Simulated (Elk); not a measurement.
Crystal: Sc.

```
Sc
1.0
     0.00000    2.26000    2.26000
     2.26000    0.00000    2.26000
     2.26000    2.26000    0.00000
Sc
1
Direct
  0.00000 0.00000 0.00000
```

This isn't the form of Sc at room conditions, which is hcp.

| Quantity | Value |
| --- | --- |
| Program | Elk 11.2.3 (patched build) |
| Task | single point |
| Functional | PBE |
| Potentials or basis | APW+lo |
| rgkmax | 8 |
| k mesh | 10 × 10 × 10 |
| Occupations | fermi-dirac, width 0.05 eV |
| Spin | no spin polarisation |
| tasks | [0] |
| Muffin-tin radii | Sc 2.4 bohr |
| gmaxvr | 14 |
| lmaxapw | 9 |
| lmaxo | 8 |
| nrmtscf | 1.5 |
| nempty | 8 |
| epspot | 1e-06 |
| epsengy | 1e-05 |
| maxscl | 120 |

On this cell: band gap on the k mesh none (metal or under the smearing width).

The same run follows on a disturbed copy (cell strained at random at fixed volume):

```xyz
1
Lattice="-0.0117 2.2503 2.2953 2.2484 -0.0235 2.3071 2.2121 2.2258 0.0128" Properties=species:S:1:pos:R:3 pbc="T T T"
Sc   -0.0081   -0.0284   -0.0170
```

Problem. What does the disturbed cell give?

Solution. The energy (extrapolated to zero smearing) moves by +2.5 meV/atom; band gap on the k mesh none (metal or under the smearing width).

Cost: of two timed runs behind this (PBE single point), the shorter took 5.4 s of wall time and the longer 22 s, on 2 to 4 threads of AMD EPYC 9R45 (Zen 5) or Intel Xeon Platinum 8175M (Skylake/Cascade Lake). Launch command of the longer: `OMP_NUM_THREADS=2 elk`. The hosts were shared, so the times are rough.
